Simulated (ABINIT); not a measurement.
Crystal: SiB6.

```xyz
7
Lattice="4.1300 0.0000 0.0000 0.0000 4.1300 0.0000 0.0000 0.0000 4.1300" Properties=species:S:1:pos:R:3 pbc="T T T"
Si    0.0000    0.0000    0.0000
B     2.0650    2.0650    3.2627
B     2.0650    2.0650    0.8673
B     2.0650    3.2627    2.0650
B     3.2627    2.0650    2.0650
B     2.0650    0.8673    2.0650
B     0.8673    2.0650    2.0650
```

| Item | Value |
| --- | --- |
| Program | ABINIT 10.8.3 (patched build) |
| Task | single point |
| Functional | PBE |
| Potentials or basis | JTH PAW PBE v2.0 |
| Cutoff | 408 eV |
| k mesh | 7 × 7 × 7 |
| Occupations | fermi-dirac, width 0.05 eV |
| Spin | no spin polarisation |

On this cell: pressure 4.2 GPa; largest force 2.739 eV/Å; band gap on the k mesh 0.50 eV, indirect (least direct gap 1.52 eV).

The same run follows on a disturbed copy (atoms moved at random, drawn with an rms of 0.05 Å):

```
Si B
1.0
     4.13000    0.00000    0.00000
     0.00000    4.13000    0.00000
     0.00000    0.00000    4.13000
Si B
1 6
Direct
  0.99267 0.99778 0.99561
  0.49328 0.49301 0.78649
  0.50197 0.50369 0.20470
  0.50470 0.77719 0.49297
  0.78747 0.50343 0.49185
  0.49732 0.20994 0.49804
  0.20735 0.50418 0.50028
```

Problem. What does the disturbed cell give?

Solution. The energy moves by +32.6 meV/atom; pressure 5.6 GPa; largest force 4.954 eV/Å; band gap on the k mesh 0.49 eV, indirect (least direct gap 1.36 eV).

Forces on the atoms (eV/Å):
```
Si  -0.104  0.007 -0.008
B    0.528  0.335  2.762
B   -0.539 -0.840 -2.807
B   -0.560  4.894  0.525
B    3.224 -0.702  0.510
B    0.163 -3.359 -0.438
B   -2.711 -0.336 -0.543
```

Stress tensor (GPa, compression positive):
```
 5.04 -1.04  2.04
-1.04  7.05  2.00
 2.04  2.00  4.68
```

Caveats: an odd mesh through Γ misses points on the zone boundary, where band edges often lie; the atomic spheres overlap; forces of over 1 eV/Å show positions far from the minimum, so gaps and moduli don't describe the material at rest (some runs).

Of two timed runs behind this (PBE single point; inputs of 7 atoms), the shorter needed 24 s of wall time and the longer 2.5 min, on one thread of Arm Neoverse V1. Launch command: `abinit run.abi > log 2>&1`. The hosts were shared with other jobs, which can slow a run.
